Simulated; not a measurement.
# Zn (P6_3/mmc): settings compared

One crystal, Zn, is run at these levels: revPBE, BLYP, r2SCAN; tasks: relaxation of cell and atoms.

All numbers are computed with an electronic-structure code; they aren't measurements. Logs are shortened: lines on timing, memory, paths and dates and some standing lists are left out, and cuts for length are marked.

**1. Starting point**

It takes space group P6_3/mmc (No. 194, hexagonal). Conventional cell: a = 2.670 Å, b = 2.670 Å, c = 4.966 Å, α = 90.00°, β = 90.00°, γ = 120.00°. Zn (site symmetry -6m2) has 12 Zn at 2.67 to 2.92 Å as nearest neighbours.

**2. Relaxation of cell and atoms, revPBE**

input.yaml reads:

```yaml
crystal:
  lattice:
    - [2.67, 0.0, 0.0]
    - [-1.335, 2.3122878281, 0.0]
    - [0.0, 0.0, 4.966]
  atoms:
    - { symbol: Zn, position: [0.6666666667, 0.3333333333, 0.75] }
    - { symbol: Zn, position: [0.3333333333, 0.6666666667, 0.25] }
hamiltonian:
  xc: revpbe
  pseudopotentials: { kind: paw }
kpoints:
  mp_grid: { grid: [11, 11, 6] }
scf:
  occupations: { method: fermi_dirac, width: 0.05 }
output:
  forces: true
  stress: true
  eigenvalues: true
relax:
  f_tol: 0.01
  max_steps: 40
  cell: { stress_tol: 0.05 }
```

Potentials or basis: built-in PAW.

Run with:

```
> dft run input.yaml --threads 2 --pin off --max-ram 5632MiB --backend cpu --events-out ev --progress --plain --runs-dir out
```

The log of the run:

```text
Warning: RAYON_NUM_THREADS=2 ignored (pool sized by the plan → 2); use --threads N
Engine: dft, x86_64-unknown-linux-gnu
Pseudopotentials: kind: paw
Pseudopotential: Zn, paw, valence charge 12, recommended cutoff 420 eV (normal), Zn.paw
Functional definition: revPBE
  parameter kappa = 1.245
  parameter beta = 0.06672455060314922
  exchange = pbe_x(kappa = kappa, mu = beta*pi^2/3)
  correlation = pbe_c(beta = beta)
Crystal: 2 atoms, lattice volume = 30.659 Å³
Basis set: ecut = 420 eV, 623 PW (Γ), exchange–correlation on 36×36×72 points (8 copies of the dense FFT grid, shifted against one another)
Bands: 16, of which v1, the nominal top of the filled ones, is band 12 counted from 1 (11 counted from 0)
Symmetry: 24 space group operations
Space group: P63/mmc (ITA 194), of the structure as read, at distance tolerance 3.1e-5 Å
k-points: 64 of 726
Non-local potential: Zn, projectors of the file, l = 0: 2, l = 1: 2, l = 2: 3, l = 3: 1
PAW form: soft (Blöchl's): semilocal exchange-correlation on the pseudo side does not see the compensation charge
PAW frozen core: Zn, regenerated for the run's functional, and the local potential with it (the file was generated under x = pbe(κ = 0.804, μ = 0.2195149727645171), c = pbe(β = 0.06672455060314922))
PAW one-centre angular grid: Zn, 590 points (default); XC on 64 Gauss nodes
Initial density: superposition of atomic densities (neutral atoms: chi_scale 0, normalization atom), corrected by the library's trained network
Initial wavefunctions: pseudopotential atomic-orbital guess
Functional: x = revpbe(κ = 1.245, μ = 0.2195149727645171), c = pbe(β = 0.06672455060314922)
SCF iter   1: F=—  HF=-6645.756646 eV  |F-HF|=—  |Δ(HF+E_count)|=         —  Δρ=4.56e-3  dr2=2.84e-3  ethr=1.77e-3  ⟨swp⟩=5.1  Hψ=5135  notcnv=0
preconditioner: auto → none  [metal: Δε(μ)=0.056 eV  Ē_g=13.088 eV  σ=0.050 eV  W_gap=0.26  n_scr=4 (ndim 8)  ℏωp=32.9 eV  f_vac=0.000  D(μ)=0.60/eV (n_scr^D=2)  sad-step TF]
SCF iter   2: F=—  HF=-6645.755936 eV  |F-HF|=—  |Δ(HF+E_count)|=   7.10e-4  Δρ=1.35e-3  dr2=3.57e-4  ethr=1.18e-5  ⟨swp⟩=2.0  Hψ=2515  notcnv=0  defer=1
SCF iter   3: F=—  HF=-6645.755656 eV  |F-HF|=—  |Δ(HF+E_count)|=   2.80e-4  Δρ=5.35e-4  dr2=4.18e-5  ethr=1.49e-6  ⟨swp⟩=2.0  Hψ=1768  notcnv=0  defer=1
SCF iter   4: F=—  HF=-6645.755690 eV  |F-HF|=—  |Δ(HF+E_count)|=   3.44e-5  Δρ=1.87e-4  dr2=4.92e-6  ethr=1.74e-7  ⟨swp⟩=2.0  Hψ=1815  notcnv=0  defer=1
iter 5 did not close the SCF: its close was put off for the readings that it lacked (scf_convergence_deferred on its scf_iter line)
SCF iter   5: F=-6645.755689 eV  HF=-6645.755689 eV  |F-HF|=4.00e-9  |Δ(HF+E_count)|=   1.69e-6  Δρ=5.43e-6  dr2=4.90e-9  ethr=2.05e-8  ⟨swp⟩=2.0  Hψ=1712  notcnv=0  defer=1
SCF iter   6: F=-6645.755689 eV  HF=-6645.755689 eV  |F-HF|=5.42e-9  |Δ(HF+E_count)|=   1.13e-8  Δρ=5.54e-6  dr2=4.93e-9  ethr=2.04e-11  ⟨swp⟩=2.8  Hψ=4273  notcnv=0
SCF 1 converged in 6 iterations: F = -6645.755689 eV  dr2 = 4.93e-9
[... 82 lines left out ...]
SCF iter   4: F=—  HF=-6645.763951 eV  |F-HF|=—  |Δ(HF+E_count)|=   1.14e-6  Δρ=6.35e-6  dr2=6.22e-10  ethr=1.34e-9  ⟨swp⟩=2.0  Hψ=1695  notcnv=0
SCF iter   5: F=—  HF=-6645.763951 eV  |F-HF|=—  |Δ(HF+E_count)|=   4.79e-8  Δρ=3.53e-7  dr2=2.25e-11  ethr=2.59e-12  ⟨swp⟩=2.0  Hψ=1799  notcnv=0
SCF iter   6: F=-6645.763951 eV  HF=-6645.763951 eV  |F-HF|=0.00e0  |Δ(HF+E_count)|=  2.18e-11  Δρ=7.02e-8  dr2=7.47e-13  ethr=1.00e-12  ⟨swp⟩=5.0  Hψ=4327  notcnv=0
SCF 9 converged in 6 iterations: F = -6645.763951 eV  dr2 = 7.47e-13
relax step   9: F+E_penalty+E_count = -6645.76395073 eV  Δ(F+E_penalty+E_count) = -2.587e-4 eV  max|allowed force component| = 1.758e-16 eV/Å  Δτ_max = 0.0000 Å  P = +0.005 GPa  Ω = 31.033 Å³  stress off target by 2.25e-2 GPa  SCF on the basis re-selected at this cell (its energy is not comparable with the rows above)  (6 SCF iters)
basis re-selected at this cell: Δ(F+E_penalty+E_count) = -2.587e-4 eV, ΔP = +0.006 GPa vs the last step (what re-selecting the basis moved, of the pressure what is left beyond the Pulay correction that the steps carried, after the strain that the cell walked since its last selection, with what the two solves' SCF thresholds leave and, on support functions, any second-order correction that the steps lacked; it is no measure of the basis error at this ecutwfc). The dense FFT grid was sized anew with the basis: this SCF ran on 20×20×36 points, the steps before it on 18×18×36, so part of this shift can come from that change (see relax.cell in the input reference). This SCF's stress stands 2.25e-2 GPa from its target on what of the cell is left free (relax.cell.stress_tol is 5.00e-2 GPa) and its largest allowed force component is 1.76e-16 eV/Å (relax.f_tol is 1.00e-2 eV/Å): within both
SCF converged after 6 iterations
Free energy (F): -6645.763951 eV
Harris-Foulkes:  -6645.763951 eV  (|F-HF|=0.00e0)
Internal energy: -6645.760498 eV  (E = F + TS)
E sigma→0 (E₀):  -6645.762224 eV
Entropy (-TS):   -0.003453 eV (-1.727 meV/atom)
Fermi energy:    10.892306 eV
--- Per-component energies (eV) ---
  E_band       = 94.661187
  E_kinetic    = 261.066830
  E_local      = -3093.043536  (includes V_loc(G=0)·N_el)
  E_nonlocal   = 1221.542054
  E_hartree    = 1296.448026
  E_xc         = -275.428353
  E_vxc        = -103.859928  (∫ρ·V_xc dr)
  E_paw        = -3657.677504  (= ΣΔE_a)
  E_vpaw       = -783.939600  (= ΣTr[D̂ρ^β])
  E_aug_tail   = -0.000710  (compensation charges beyond the density's cutoff)
  E_ewald      = -2398.553496
  E_core_change = -0.113808  (= ΣΔE_core)
  E_smearing   = -0.003453  (= −TS)
  E_closure    = 0.000000  (closes the sum)
  Σ components = -6645.763951   (vs F -6645.763951, Δ=0.00e0)
--- Forces (eV/Å), atoms counted from 1 ---
  atom   1  Zn     0.00000000    -0.00000000    -0.00000000
  atom   2  Zn    -0.00000000     0.00000000     0.00000000
  max |Σ_I F_I| component: 3.70e-17 eV/Å
--- Stress (GPa, compression-positive) ---
        0.018530      -0.000000      -0.000000
        0.000000       0.018530       0.000000
       -0.000000       0.000000      -0.022456
  P = ⅓ Tr σ = 0.0049 GPa (0.049 kbar)
--- Band table (eV; the first three rows and the last of 64) ---
  k-point 0: bands = ["0.6304", "2.4518", "3.1087", "3.2807", "3.2807", "3.3396", "3.3396", "3.5829", "3.5829", "3.8296", "3.8296", "7.5163", "8.3523", "25.7444", "27.1160", "27.1160"]
  k-point 1: bands = ["0.8092", "2.4438", "3.1067", "3.2753", "3.2753", "3.3291", "3.3291", "3.6087", "3.6087", "3.8195", "3.8195", "5.8429", "10.4013", "23.1304", "27.2923", "27.2923"]
  k-point 2: bands = ["1.3185", "2.3683", "3.1317", "3.2710", "3.2710", "3.3048", "3.3048", "3.6691", "3.6691", "3.7882", "3.7882", "4.2627", "13.1533", "19.5917", "27.7945", "27.7945"]
  k-point 63: bands = ["2.9516", "2.9516", "3.1153", "3.1153", "3.3204", "3.3204", "3.5369", "3.5369", "3.8413", "3.8413", "10.9939", "10.9939", "11.9807", "11.9807", "14.0884", "14.0884"]
--- Relaxed structure (8 steps of the walk, 7 accepted, 1 SCFs on fresh bases) ---
  F+E_penalty+E_count = -6645.76395073 eV   max|allowed force component| = 1.758e-16 eV/Å   (the final SCF, on the basis selected at the relaxed cell)
  cell:  # Å, volume = 31.0330 Å³
    - [2.722448478599201, -1.8397932521895852e-32, 7.985558432294516e-33]
    - [-1.3612242392996006, 2.357709542961204, -7.5973599715604e-33]
    - [1.3630213991609408e-32, -7.741401314244299e-33, 4.834748938986275]
  atoms:
    - { symbol: Zn, position: [0.6666666666666665, 0.3333333333333333, 0.75] }
    - { symbol: Zn, position: [0.3333333333333333, 0.6666666666666666, 0.25] }
```

Run time: 7.5 s. Hardware: 2 threads of Intel Xeon Platinum 8375C at 2.90GHz (Ice Lake), shared host; peak memory 0.39 GiB.

Results:

* Free energy: -6645.7640 eV
* Relaxed volume: 15.52 Å³/atom
* Relaxed cell: a = 2.722 Å, b = 2.722 Å, c = 4.835 Å, α = 90.00°, β = 90.00°, γ = 120.00°
* Space group after relaxing (to 0.05 Å): P6_3/mmc (No. 194)
* Energy gained by relaxing: 4.1 meV/atom
* Ionic steps: 8
* Pressure after relaxing: 0.0 GPa
* Band gap on the k mesh: none (metal or under the smearing width)

The path:
| step | energy change (eV) | largest force (eV/Å) | volume (Å³) |
| --- | --- | --- | --- |
| 1 | 0.0000 | 0.0000 | 30.66 |
| 2 | -0.0030 | 0.0000 | 31.10 |
| 3 | -0.0045 | 0.0000 | 31.30 |
| 4 | -0.0069 | 0.0000 | 31.32 |
| 5 | -0.0079 | 0.0000 | 31.06 |
| 6 | -0.0080 | 0.0000 | 31.02 |
| 7 | -0.0080 | 0.0000 | 31.03 |
| 8 | -0.0083 | 0.0000 | 31.03 |

Final structure:
```xyz
2
Lattice="2.7224 0.0000 0.0000 -1.3612 2.3577 0.0000 0.0000 0.0000 4.8347" Properties=species:S:1:pos:R:3 pbc="T T T"
Zn    1.3612    0.7859    3.6261
Zn    0.0000    1.5718    1.2087
```

Levels at points of the mesh, in eV from the Fermi level:
```
            k point  band 8  band 9  band 10  band 11  band 12  band 13  band 14  band 15  band 16
 (0.00, 0.00, 0.00)   -7.31   -7.31    -7.06    -7.06    -3.38    -2.54    14.85    16.22    16.22
(0.00, 0.00, -0.50)   -7.53   -7.16    -7.16    -7.16    -7.16     5.34     5.34    17.59    17.59
```

Caveat: the plane-wave basis is chosen anew once the cell has moved, so the energies of steps on either side of that aren't comparable; the PAW data sets come from PBE, with cores solved anew for the run's functional, which leaves a small shift of forces and pressure. Zero-point motion and thermal expansion aren't in these numbers.

**3. Relaxation of cell and atoms, BLYP**

input.yaml: that of step 2 with these lines changed.

```diff
@@ -9,3 +9,3 @@
 hamiltonian:
-  xc: revpbe
+  xc: blyp
   pseudopotentials: { kind: paw }
```

Potentials or basis: built-in PAW.

Run with:

```
> dft run input.yaml --threads 2 --pin off --max-ram 5632MiB --backend cpu --events-out ev --progress --plain --runs-dir out
```

Run time: 14 s. Hardware: 2 threads of Intel Xeon Platinum 8375C at 2.90GHz (Ice Lake), shared host; peak memory 0.41 GiB.

The run converged. Its results:

```yaml
Free_energy: -6656.9376 eV
Relaxed_volume: 18.42 Å³/atom
Relaxed_cell: a = 2.622 Å, b = 2.622 Å, c = 6.189 Å, α = 90.00°, β = 90.00°, γ = 120.00°
Space_group_after_relaxing_to_0.05_Å: P6_3/mmc (No. 194)
Energy_gained_by_relaxing: 71.0 meV/atom
Ionic_steps: 14
Pressure_after_relaxing: 0.0 GPa
Band_gap_on_the_k_mesh: none (metal or under the smearing width)
```

The path:
```
step  energy change (eV)  largest force (eV/Å)  volume (Å³)
   1              0.0000                0.0000        30.66
   2             -0.0413                0.0000        32.58
   3             -0.0595                0.0000        33.87
   4             -0.0843                0.0000        34.86
   5             -0.1072                0.0000        35.21
   6             -0.1103                0.0000        35.05
   7             -0.1103                0.0000        35.05
   8             -0.1294                0.0000        35.05
   9             -0.1367                0.0000        35.65
  10             -0.1413                0.0000        36.85
  11             -0.1413                0.0000        36.85
  12             -0.1420                0.0000        36.85
  13             -0.1420                0.0000        36.84
  14             -0.1420                0.0000        36.84
```

Final structure:
```
CELL_PARAMETERS angstrom
2.62160 0.00000 0.00000
-1.31080 2.27037 0.00000
0.00000 0.00000 6.18898
ATOMIC_POSITIONS crystal
Zn 0.66667 0.33333 0.75000
Zn 0.33333 0.66667 0.25000
```

Levels at points of the mesh, in eV from the Fermi level:
| k point | band 10 | band 11 | band 12 | band 13 | band 14 | band 15 |
| --- | --- | --- | --- | --- | --- | --- |
| (0.00, 0.00, 0.00) | -7.11 | -7.11 | -5.37 | -3.14 | 5.94 | 10.20 |
| (0.00, 0.00, -0.50) | -7.12 | -7.12 | -7.12 | 0.86 | 0.86 | 16.97 |

Caveat: the volume moved by over 15 %; the plane-wave basis is chosen anew once the cell has moved, so the energies of steps on either side of that aren't comparable; the PAW data sets come from PBE, with cores solved anew for the run's functional, which leaves a small shift of forces and pressure. Zero-point motion and thermal expansion aren't in these numbers.

**4. Relaxation of cell and atoms, r2SCAN**

input.yaml: that of step 3 with these lines changed.

```diff
@@ -9,3 +9,3 @@
 hamiltonian:
-  xc: blyp
+  xc: r2scan
   pseudopotentials: { kind: paw }
```

Run with:

```
> dft run input.yaml --threads 2 --pin off --max-ram 5632MiB --backend cpu --events-out ev --progress --plain --runs-dir out
```

Run time: 24 s. Hardware: 2 threads of Intel Xeon Platinum 8375C at 2.90GHz (Ice Lake), shared host; peak memory 0.46 GiB.

Results (log left out):

```yaml
Free_energy: -6651.3526 eV
Relaxed_volume: 14.13 Å³/atom
Relaxed_cell: a = 2.703 Å, b = 2.703 Å, c = 4.464 Å, α = 90.00°, β = 90.00°, γ = 120.00°
Space_group_after_relaxing_to_0.05_Å: P6_3/mmc (No. 194)
Energy_gained_by_relaxing: 27.2 meV/atom
Ionic_steps: 12
Pressure_after_relaxing: 0.0 GPa
Band_gap_on_the_k_mesh: none (metal or under the smearing width)
```

The path:
| step | energy change (eV) | largest force (eV/Å) | volume (Å³) |
| --- | --- | --- | --- |
| 1 | 0.0000 | 0.0000 | 30.66 |
| 2 | -0.0330 | 0.0000 | 29.01 |
| 3 | -0.0387 | 0.0000 | 27.99 |
| 4 | -0.0406 | 0.0000 | 28.38 |
| 5 | -0.0411 | 0.0000 | 28.43 |
| 6 | -0.0413 | 0.0000 | 28.42 |
| 7 | -0.0428 | 0.0000 | 28.36 |
| 8 | -0.0517 | 0.0000 | 28.14 |
| 9 | -0.0546 | 0.0000 | 28.24 |
| 10 | -0.0547 | 0.0000 | 28.25 |
| 11 | -0.0547 | 0.0000 | 28.26 |
| 12 | -0.0545 | 0.0000 | 28.26 |

Final structure:
```yaml
crystal:
  lattice:
    - [2.70349, 0.00000, 0.00000]
    - [-1.35175, 2.34129, 0.00000]
    - [0.00000, 0.00000, 4.46445]
  atoms:
    - { symbol: Zn, position: [0.66667, 0.33333, 0.75000] }
    - { symbol: Zn, position: [0.33333, 0.66667, 0.25000] }
```

Levels at points of the mesh, in eV from the Fermi level:
| k point | band 10 | band 11 | band 12 | band 13 | band 14 | band 15 |
| --- | --- | --- | --- | --- | --- | --- |
| (0.00, 0.00, 0.00) | -7.66 | -7.66 | -3.76 | -1.65 | 16.59 | 16.59 |
| (0.00, 0.00, -0.50) | -7.79 | -7.79 | -7.79 | 7.51 | 7.51 | 18.36 |

Caveat: the plane-wave basis is chosen anew once the cell has moved, so the energies of steps on either side of that aren't comparable; the PAW data sets come from PBE, with cores solved anew for the run's functional, which leaves a small shift of forces and pressure.

**5. Summary**

```tsv
level	cutoff (eV)	gap on the mesh (eV)	pressure (GPa)	relaxed volume (Å³/atom)
revPBE	420	none	0.0	15.52
BLYP	420	none	0.0	18.42
r2SCAN	500	none	0.0	14.13
```

Alike in all rows: task relaxation of cell and atoms; potentials or basis built-in PAW; no spin polarisation; cell relaxed; k mesh 11 × 11 × 6; smearing fermi-dirac 0.05 eV.

Caveats: the plane-wave basis is chosen anew once the cell has moved, so the energies of steps on either side of that aren't comparable; the PAW data sets come from PBE, with cores solved anew for the run's functional, which leaves a small shift of forces and pressure; the volume moved by over 15 % (some runs).

Absolute energies hang on the potentials; compare differences alone.
